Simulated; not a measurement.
Band structure of TaP

```
Ta P
1.0
    -1.66500    1.66500    5.69500
     1.66500   -1.66500    5.69500
     1.66500    1.66500   -5.69500
Ta P
2 2
Direct
  0.00000 0.00000 0.00000
  0.75000 0.25000 0.50000
  0.50000 0.50000 0.00000
  0.25000 0.75000 0.50000
```

Atom numbers follow the list: Ta1, Ta2, P3, P4.

The conventional cell has a = 3.330 Å, b = 3.330 Å, c = 11.390 Å, α = 90.00°, β = 90.00°, γ = 90.00°. Ta (atom 1) has 4 P at 2.35 Å as nearest neighbours. Around P (atom 3) lie 4 Ta at 2.35 Å.

The geometry is COD entry 9008974, unchecked; take it as a test cell.

Spin–orbit coupling is left out, though it moves levels of the heavy atoms by tenths of an eV or more.

Computed with an electronic-structure code, DFT, PBEsol, all-electron LAPW, scalar-relativistic.

The runs use a Γ-centred 17×17×17 k mesh, Fermi–Dirac smearing of 0.05 eV, basis error target 1 meV/atom, no spin polarisation.

Points in fractions of the reciprocal vectors of this cell: Γ (0, 0, 0), X (0, 0, 0.5), P (0.25, 0.25, 0.25), N (0, 0.5, 0), M (0.5, 0.5, -0.5), S (0.271, 0.729, -0.271), S0 (-0.271, 0.271, 0.271). The path runs Γ–X–P–N–Γ–M–S–S0–Γ. Energies are in eV from the Fermi level; (×n) counts levels within 4 meV of each other, which need not be degenerate by symmetry.

Problem. Metal or insulator at this level of theory?

Solution. No gap opens: metallic or semimetallic.

Problem. Tabulate bands 52 to 59, counted from the lowest band of the run, along the path.

Solution. 
```tsv
k (1/Å)	point	band 52	band 53	band 54	band 55	band 56	band 57	band 58	band 59
0.00	Γ	-2.01	-1.19	-1.19	-1.02	-1.02	-0.55	-0.02	0.89
0.19		-2.63	-2.40	-1.86	-0.89	-0.65	0.08	0.38	0.51
0.38		-4.05	-3.90	-1.77	-0.70	-0.22	0.29	0.48	0.61
0.57		-4.40	-3.96	-1.70	-0.86	-0.85	0.38	1.48	1.67
0.76		-4.43	-3.89	-1.82	-1.49	-0.81	0.62	1.35	2.60
0.95		-4.36	-3.71	-2.02	-1.99	-0.69	-0.07	1.12	3.04
1.14		-4.26	-3.43	-2.26	-2.15	-1.81	0.18	1.64	2.02
1.33	X	-4.14	-2.88	-2.88	-2.21	-2.21	0.99	0.99	1.88
1.37		-4.12	-2.92	-2.92	-2.17	-2.17	0.96	0.96	1.89
1.41		-4.08	-3.01	-3.01	-2.07	-2.07	0.89	0.89	1.89
1.45		-4.02	-3.13	-3.13	-1.95	-1.95	0.79	0.79	1.90
1.49		-3.95	-3.25	-3.25	-1.83	-1.83	0.68	0.68	1.90
1.53		-3.86	-3.37	-3.37	-1.72	-1.72	0.57	0.57	1.91
1.57		-3.78	-3.48	-3.48	-1.65	-1.65	0.50	0.50	1.91
1.61	P	-3.74	-3.53	-3.53	-1.63	-1.63	0.48	0.48	1.91
1.74		-3.88	-3.74	-3.04	-1.59	-1.58	0.16	0.80	2.14
1.88		-4.13	-3.98	-2.56	-1.60	-1.39	0.13	1.27	2.34
2.01		-4.40	-4.17	-2.28	-1.69	-1.05	0.58	1.86	2.38
2.15		-4.66	-4.35	-2.46	-1.48	-0.59	1.24	2.31	2.48
2.28		-4.89	-4.50	-2.77	-1.16	-0.05	1.76	2.36	2.67
2.42		-5.05	-4.61	-3.01	-0.92	0.48	2.10	2.11	2.55
2.55	N	-5.11	-4.65	-3.10	-0.83	0.76	1.92	2.35	2.40
2.69		-5.02	-4.56	-2.99	-0.93	0.73	1.84	1.89	2.01
2.83		-4.74	-4.29	-2.67	-1.17	0.66	0.84	0.96	1.95
2.97		-4.27	-3.84	-2.24	-1.39	-0.10	0.12	0.57	1.88
3.12		-3.64	-3.23	-2.00	-1.35	-0.78	-0.39	0.50	1.52
3.26		-2.85	-2.48	-2.01	-1.33	-1.05	-0.20	0.42	1.06
3.40		-2.02	-1.94	-1.63	-1.29	-1.06	0.07	0.42	0.48
3.54	Γ	-2.01	-1.19	-1.19	-1.02	-1.02	-0.55	-0.02	0.89
3.62		-2.04	-1.19	-1.19	-1.01	-1.01	-0.55	-0.03	0.92
3.69		-2.15	-1.20	-1.20	-0.98	-0.98	-0.53	-0.05	0.92
3.77		-2.35	-1.22	-1.22	-0.93	-0.93	-0.50	-0.09	0.69
3.85		-2.63	-1.24	-1.24	-0.86	-0.86	-0.46	-0.13	0.47
3.93		-2.96	-1.26	-1.26	-0.77	-0.77	-0.41	-0.18	0.28
4.01		-3.28	-1.27	-1.27	-0.70	-0.70	-0.36	-0.24	0.14
4.09	M	-3.55	-1.27	-1.27	-0.67	-0.67	-0.30	-0.30	0.09
4.21		-3.54	-1.90	-1.26	-1.18	-0.67	-0.64	-0.09	0.45
4.33		-3.58	-2.74	-2.11	-1.13	-0.65	-0.54	-0.43	1.62
4.46		-3.78	-3.49	-2.90	-0.85	-0.54	-0.54	-0.37	2.55
4.58		-4.10	-3.95	-3.55	-0.67	-0.21	-0.16	-0.10	2.48
4.70		-4.58	-4.06	-3.87	-0.63	0.10	0.48	0.65	2.49
4.83		-4.91	-4.41	-3.68	-0.67	0.36	1.41	1.52	2.59
4.95	S	-5.08	-4.60	-3.43	-0.80	0.61	2.27	2.38	2.53
5.03		-5.10	-4.62	-3.34	-0.82	0.66	2.34	2.48	2.51
5.11		-5.10	-4.64	-3.20	-0.84	0.71	2.18	2.39	2.41
5.20		-5.11	-4.65	-3.11	-0.83	0.75	1.95	2.36	2.40
5.28		-5.11	-4.65	-3.11	-0.83	0.75	1.95	2.36	2.40
5.36		-5.10	-4.64	-3.20	-0.84	0.71	2.18	2.39	2.41
5.44		-5.10	-4.62	-3.34	-0.82	0.66	2.34	2.48	2.51
5.53	S0	-5.08	-4.60	-3.43	-0.80	0.61	2.27	2.38	2.53
5.67		-5.09	-4.63	-3.04	-1.04	0.82	2.25	2.27	2.32
5.82		-4.87	-4.44	-2.56	-1.32	0.92	1.24	1.33	1.95
5.96		-4.45	-4.03	-1.98	-1.61	0.15	0.32	0.90	1.63
6.11		-3.81	-3.42	-1.84	-1.38	-0.60	-0.48	0.79	1.32
6.26		-2.99	-2.63	-1.98	-1.32	-0.94	-0.36	0.59	1.00
6.40		-2.02	-2.01	-1.70	-1.30	-1.05	0.14	0.37	0.53
6.55	Γ	-2.01	-1.19	-1.19	-1.02	-1.02	-0.55	-0.02	0.89
```

The run behind this (4 atoms in its input) took 18 min of wall time on one thread of Intel Xeon at 2.5 GHz (Skylake/Cascade Lake), with a peak memory of 3.4 GiB. The command was `dft run input.yaml --threads 1 --pin off --max-ram 4096MiB --backend cpu --events-out ev --progress --plain --runs-dir out`. The host was shared, so the time is rough. The program was a development build.
